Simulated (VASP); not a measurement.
# LiH3O2 (C2/m) in VASP: electric field gradients with PBE

Aim: the electric field gradients of LiH3O2 with PBE.

Everything below comes from runs of VASP 6.6.1. Logs are shortened: lines on timing, memory, paths and dates and some standing lists are left out, and cuts for length are marked.

### 1 The crystal as given

Symmetry: C2/m, No. 12, monoclinic system. The conventional cell has a = 7.370 Å, b = 8.260 Å, c = 3.190 Å, α = 90.00°, β = 110.30°, γ = 90.00°. Li (site symmetry 2) is surrounded by 4 O at 1.96 to 1.97 Å. Around H (site symmetry 1) lie 1 O at 1.07 Å. H (site symmetry m) is surrounded by 1 O at 0.94 Å. O (site symmetry 2) is surrounded by 2 H at 1.07 Å. O (site symmetry m) is surrounded by 1 H at 0.94 Å.

### 2 Electric field gradients, PBE

Input file INCAR:

```
SYSTEM = LiH3O2
PREC = Accurate
ENCUT = 520
EDIFF = 1E-8
ISMEAR = -1
SIGMA = 0.02
LREAL = .False.
LASPH = .True.
NELM = 60
ALGO = Normal
ISIF = 2
LWAVE = .False.
LCHARG = .False.
GGA = PE
LEFG = .True.
NBANDS = 30
```

Input file KPOINTS:

```
regular mesh
0
Gamma
  4 4 7
  0 0 0
```

Input file POSCAR:

```
LiH3O2
1.0
    3.6850000000     -4.1300000000      0.0000000000
    3.6850000000      4.1300000000      0.0000000000
   -1.1067200000      0.0000000000      2.9918700000
Li H O
2 6 4
Direct
    0.6526000000      0.3474000000      0.5000000000
    0.3474000000      0.6526000000      0.5000000000
    0.9890000000      0.2250000000      0.0040000000
    0.7750000000      0.0110000000      0.9960000000
    0.0110000000      0.7750000000      0.9960000000
    0.2250000000      0.9890000000      0.0040000000
    0.2370000000      0.2370000000      0.6310000000
    0.7630000000      0.7630000000      0.3690000000
    0.7934000000      0.2066000000      0.0000000000
    0.2066000000      0.7934000000      0.0000000000
    0.2857000000      0.2857000000      0.3952000000
    0.7143000000      0.7143000000      0.6048000000
```

Potentials or basis: VASP PAW PBE potentials, release 64 (Li_sv, H, O).

Started as:

```sh
cat potpaw_PBE.64/Li_sv/POTCAR potpaw_PBE.64/H/POTCAR potpaw_PBE.64/O/POTCAR > POTCAR
mpirun -np 1 vasp_std > vasp.out
```

OUTCAR:

```text
SYSTEM = LiH3O2
   PREC = Accurate
   ENCUT = 520
   EDIFF = 1E-8
   ISMEAR = -1
   LREAL = .False.
   LASPH = .True.
   NELM = 60
   ISIF = 2
   GGA = PE

 ion  position               nearest neighbor table
   1  0.653  0.347  0.500-  11 1.96  12 1.96   9 1.97   9 1.97   2 2.52
   2  0.347  0.653  0.500-  11 1.96  12 1.96  10 1.97  10 1.97   1 2.52
   3  0.989  0.225  0.004-   9 1.07
   4  0.775  0.011  0.996-   9 1.07
   5  0.011  0.775  0.996-  10 1.07
   6  0.225  0.989  0.004-  10 1.07
   7  0.237  0.237  0.631-  11 0.94
   8  0.763  0.763  0.369-  12 0.94
   9  0.793  0.207  0.000-   3 1.07   4 1.07   1 1.97   1 1.97
  10  0.207  0.793  0.000-   5 1.07   6 1.07   2 1.97   2 1.97
  11  0.286  0.286  0.395-   7 0.94   2 1.96   1 1.96
  12  0.714  0.714  0.605-   8 0.94   2 1.96   1 1.96

  LATTYP: Found a base centered monoclinic cell.
 ALAT       =     7.3700000000
 B/A-ratio  =     1.1207598372
 C/A-ratio  =     0.4328361453
 COS(beta)  =    -0.3469339092

  Lattice vectors:

 A1 = (   3.6850000000,  -4.1300000000,   0.0000000000)
 A2 = (   3.6850000000,   4.1300000000,   0.0000000000)
 A3 = (  -1.1067200000,   0.0000000000,   2.9918700000)

Analysis of symmetry for initial positions (statically):
=====================================================================
 Subroutine PRICEL returns:
 Original cell was already a primitive cell.

 Routine SETGRP: Setting up the symmetry group for a
 base centered monoclinic supercell.

 Subroutine GETGRP returns: Found  4 space group operations
 (whereof  4 operations were pure point group operations)
 out of a pool of  4 trial point group operations.

The static configuration has the point symmetry C_2h.

Analysis of symmetry for dynamics (positions and initial velocities):
=====================================================================
 Subroutine PRICEL returns:
 Original cell was already a primitive cell.

 Routine SETGRP: Setting up the symmetry group for a
 base centered monoclinic supercell.

 Subroutine GETGRP returns: Found  4 space group operations
 (whereof  4 operations were pure point group operations)
 out of a pool of  4 trial point group operations.

The dynamic configuration has the point symmetry C_2h.

 Subroutine INISYM returns: Found  4 space group operations
 (whereof  4 operations are pure point group operations),
[... 979 lines left out ...]
  volume of cell :       91.07
      direct lattice vectors                 reciprocal lattice vectors
     3.685000000 -4.130000000  0.000000000     0.135685210 -0.121065375  0.050191197
     3.685000000  4.130000000  0.000000000     0.135685210  0.121065375  0.050191197
    -1.106720000  0.000000000  2.991870000     0.000000000  0.000000000  0.334239121

 POSITION                                       TOTAL-FORCE (eV/Angst)
 -----------------------------------------------------------------------------------
      3.13164     -1.26048      1.49594         0.000000      0.069649      0.000000
      3.13164      1.26048      1.49594         0.000000     -0.069649      0.000000
      4.46916     -3.15532      0.01197        -1.140974      1.820515      1.165875
      1.79412     -3.15532      2.97990         1.140974      1.820515     -1.165875
      1.79412      3.15532      2.97990         1.140974     -1.820515     -1.165875
      4.46916      3.15532      0.01197        -1.140974     -1.820515      1.165875
      1.04835      0.00000      1.88787        -1.103034      0.000000      1.253120
      5.21493      0.00000      1.10400         1.103034      0.000000     -1.253120
      3.68500     -2.42348      0.00000         0.000000     -2.928083      0.000000
      3.68500      2.42348      0.00000         0.000000      2.928083      0.000000
      1.66823      0.00000      1.18239         1.740230      0.000000     -2.146515
      4.59505      0.00000      1.80948        -1.740230      0.000000      2.146515
 -----------------------------------------------------------------------------------
    total drift:                               -0.000000     -0.000000      0.000000

  FREE ENERGIE OF THE ION-ELECTRON SYSTEM (eV)
  ---------------------------------------------------
  free  energy   TOTEN  =       -58.1498619073 eV

  energy  without entropy=      -58.1498619073  energy(sigma->0) =      -58.14986191

 Electric field gradients (V/A^2)
---------------------------------------------------------------------
 ion       V_xx      V_yy      V_zz      V_xy      V_xz      V_yz
---------------------------------------------------------------------
   1      -0.958    -0.138     1.096    -0.000     0.359    -0.000
   2      -0.958    -0.138     1.096    -0.000     0.359     0.000
   3       7.629     3.288   -10.917   -11.421    -2.158     1.710
   4       7.629     3.288   -10.917    11.421    -2.158    -1.710
   5       7.629     3.288   -10.917   -11.421    -2.158     1.710
   6       7.629     3.288   -10.917    11.421    -2.158    -1.710
   7       9.749   -27.714    17.965    -0.000   -40.549    -0.000
   8       9.749   -27.714    17.965    -0.000   -40.549     0.000
   9      98.501    41.162  -139.663    -0.000   -25.382    -0.000
  10      98.501    41.162  -139.663    -0.000   -25.382     0.000
  11      15.982   -83.590    67.609    -0.000   -81.378    -0.000
  12      15.982   -83.590    67.609     0.000   -81.378    -0.000
---------------------------------------------------------------------

 Electric field gradients after diagonalization (V/A^2)
 (convention: |V_zz| > |V_xx| > |V_yy|)
----------------------------------------------------------------------
 ion       V_xx      V_yy      V_zz     asymmetry (V_yy - V_xx)/ V_zz
----------------------------------------------------------------------
   1      -1.019    -0.138     1.157       0.762
   2      -1.019    -0.138     1.157       0.762
   3     -11.186    -6.166    17.352       0.289
   4     -11.186    -6.166    17.352       0.289
   5     -11.186    -6.166    17.352       0.289
   6     -11.186    -6.166    17.352       0.289
   7     -27.714   -26.900    54.614       0.015
   8     -27.714   -26.900    54.614       0.015
   9     101.176    41.162  -142.338       0.422
  10     101.176    41.162  -142.338       0.422
  11     -83.590   -43.579   127.169       0.315
  12     -83.590   -43.579   127.169       0.315
----------------------------------------------------------------------

           NMR quadrupolar parameters

 Cq : quadrupolar parameter    Cq=e*Q*V_zz/h
 eta: asymmetry parameters     (V_yy - V_xx)/ V_zz
 Q  : nuclear electric quadrupole moment in mb (millibarn)
----------------------------------------------------------------------
 ion       Cq(MHz)       eta       Q (mb)
----------------------------------------------------------------------
   1       0.003       0.762       1.000
   2       0.003       0.762       1.000
   3       0.042       0.289       1.000
   4       0.042       0.289       1.000
   5       0.042       0.289       1.000
   6       0.042       0.289       1.000
   7       0.132       0.015       1.000
   8       0.132       0.015       1.000
   9      -0.344       0.422       1.000
  10      -0.344       0.422       1.000
  11       0.307       0.315       1.000
  12       0.307       0.315       1.000
----------------------------------------------------------------------
```

OSZICAR:

```text
N       E                     dE             d eps       ncg     rms          rms(c)
DAV:   1     0.209444673434E+03    0.20944E+03   -0.17824E+04  2220   0.120E+03
DAV:   2    -0.428121911469E+02   -0.25226E+03   -0.24067E+03  2584   0.294E+02
DAV:   3    -0.637631276657E+02   -0.20951E+02   -0.20830E+02  3348   0.766E+01
DAV:   4    -0.650022699223E+02   -0.12391E+01   -0.12309E+01  3398   0.151E+01
DAV:   5    -0.650562327538E+02   -0.53963E-01   -0.53960E-01  2916   0.256E+00    0.150E+01
DAV:   6    -0.582890710434E+02    0.67672E+01   -0.18086E+01  2556   0.243E+01    0.527E+00
DAV:   7    -0.582121445793E+02    0.76926E-01   -0.10617E+00  2708   0.556E+00    0.348E+00
DAV:   8    -0.581589151294E+02    0.53229E-01   -0.34080E-01  2774   0.392E+00    0.908E-01
DAV:   9    -0.581463684364E+02    0.12547E-01   -0.54594E-02  2716   0.136E+00    0.216E-01
DAV:  10    -0.581484063102E+02   -0.20379E-02   -0.55063E-03  2616   0.396E-01    0.128E-01
DAV:  11    -0.581497932602E+02   -0.13869E-02   -0.17000E-03  2472   0.269E-01    0.402E-02
DAV:  12    -0.581498421663E+02   -0.48906E-04   -0.17712E-04  2898   0.915E-02    0.133E-02
DAV:  13    -0.581498601164E+02   -0.17950E-04   -0.31628E-05  2588   0.341E-02    0.830E-03
DAV:  14    -0.581498612276E+02   -0.11112E-05   -0.52165E-06  2888   0.154E-02    0.210E-03
DAV:  15    -0.581498617796E+02   -0.55198E-06   -0.70299E-07  2624   0.489E-03    0.858E-04
DAV:  16    -0.581498619021E+02   -0.12258E-06   -0.11908E-07  2588   0.190E-03    0.450E-04
DAV:  17    -0.581498619123E+02   -0.10158E-07   -0.15578E-08  2492   0.733E-04    0.117E-04
DAV:  18    -0.581498619073E+02    0.49540E-08   -0.24535E-09  1970   0.318E-04
   1 F= -.58149862E+02 E0= -.58149862E+02  d E =-.326710E-13
```

stdout:

```text
POSCAR found type information on POSCAR LiH O
 POSCAR found :  3 types and      12 ions
 scaLAPACK will be used
 LDA part: xc-table for (Slater+PW92), standard interpolation
 POSCAR, INCAR and KPOINTS ok, starting setup
 FFT: planning ... GRIDC
 FFT: planning ... GRID_SOFT
 FFT: planning ... GRID
 WAVECAR not read
 entering main loop
ion   1

ion   2

ion   3
     0.0000116    -6.5055221    -0.9224476    -3.0648593     0.9992998     0.2958917
     0.0000158    -6.5055221    -0.9224476    -3.0648593     0.9992998     0.2958917
     0.0000215    -6.5055221    -0.9224476    -3.0648593     0.9992998     0.2958917
     0.0000293    -6.5055221    -0.9224476    -3.0648593     0.9992998     0.2958917

     0.0000116    -6.8051949    -0.9649396    -3.2060401     1.0453319     0.3095217
     0.0000158    -6.8051949    -0.9649396    -3.2060401     1.0453319     0.3095217
     0.0000215    -6.8051949    -0.9649396    -3.2060401     1.0453319     0.3095217
     0.0000293    -6.8051949    -0.9649395    -3.2060401     1.0453319     0.3095217

ion   4
     0.0000116     6.5055221     0.9224476    -3.0648593     0.9992998     0.2958917
     0.0000158     6.5055221     0.9224476    -3.0648593     0.9992998     0.2958917
     0.0000215     6.5055221     0.9224476    -3.0648593     0.9992998     0.2958917
     0.0000293     6.5055221     0.9224476    -3.0648593     0.9992998     0.2958917
[... 23 lines left out ...]
     0.0000116     6.8051949     0.9649396    -3.2060401     1.0453319     0.3095217
     0.0000158     6.8051949     0.9649396    -3.2060401     1.0453319     0.3095217
     0.0000215     6.8051949     0.9649396    -3.2060401     1.0453319     0.3095217
     0.0000293     6.8051949     0.9649395    -3.2060401     1.0453319     0.3095217

ion   7

ion   8

ion   9

ion  10

ion  11

ion  12
```

It took 91 s on 1 thread of Intel Xeon Platinum 8488C (Sapphire Rapids), shared host; peak memory 0.22 GiB.

What came out:

* Free energy: -58.1499 eV
* Largest force: 2.928 eV/Å
* Band gap on the k mesh: 3.83 eV, indirect (least direct gap 3.88 eV)

Forces in eV/Å, atoms in the order of the input:
```
Li   0.000  0.070  0.000
Li   0.000 -0.070  0.000
H   -1.141  1.821  1.166
H    1.141  1.821 -1.166
H    1.141 -1.821 -1.166
H   -1.141 -1.821  1.166
H   -1.103  0.000  1.253
H    1.103  0.000 -1.253
O    0.000 -2.928  0.000
O    0.000  2.928  0.000
O    1.740  0.000 -2.147
O   -1.740  0.000  2.147
```

Levels at points of the mesh, in eV from the valence-band top:
| k point | band 16 | band 17 | band 18 | band 19 | band 20 | band 21 |
| --- | --- | --- | --- | --- | --- | --- |
| (0.00, 0.00, 0.00) | -0.41 | -0.09 | -0.05 | 3.83 | 6.37 | 9.07 |
| (0.50, 0.00, 0.00) | -0.66 | -0.46 | -0.07 | 4.91 | 5.99 | 8.04 |
| (0.50, 0.50, 0.00) | -1.20 | -0.63 | -0.54 | 5.29 | 6.78 | 7.39 |

Electric field gradients, principal values (V/Å²):
```tsv
atom	Vxx	Vyy	Vzz
1 Li	-0.138	-1.019	1.157
2 Li	-0.138	-1.019	1.157
3 H	-6.166	-11.186	17.352
4 H	-6.166	-11.186	17.352
5 H	-6.166	-11.186	17.352
6 H	-6.166	-11.186	17.352
7 H	-26.900	-27.714	54.614
8 H	-26.900	-27.714	54.614
9 O	41.162	101.176	-142.338
10 O	41.162	101.176	-142.338
11 O	-43.579	-83.590	127.169
12 O	-43.579	-83.590	127.169
```

Caveat: an odd mesh through Γ misses points on the zone boundary, where band edges often lie; forces of over 1 eV/Å show positions far from the minimum, so gaps and moduli don't describe the material at rest.
